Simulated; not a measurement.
Run times of several calculations on TiO2 with Bi replacing Ti

TiO2 with Bi replacing Ti, cell charge -1. Cell: 48 atoms, space group I-4m2, a = 10.916 Å, b = 10.916 Å, c = 10.916 Å, α = 139.43°, β = 139.43°, γ = 58.71°.

All runs are DFT with the program on 4 threads of Intel Xeon 6975P-C (Granite Rapids) (x86_64; 32 cores open to the job, memory cap 8.0 GiB, no GPU), a shared host.

Task: Rank the runs by wall time, shortest first.
A. relaxation of the ions, PBE, 420 eV, 4×4×4 k-points, smearing 0.01 eV
B. single point, PBE, 420 eV, 4×4×4 k-points, smearing 0.01 eV
C. single point at relaxed positions, r2SCAN, 500 eV, 4×4×4 k-points, smearing 0.01 eV

Result: B (46 s, 3.3 GiB), C (95 s, 5.5 GiB), A (3.2 min, 3.9 GiB).
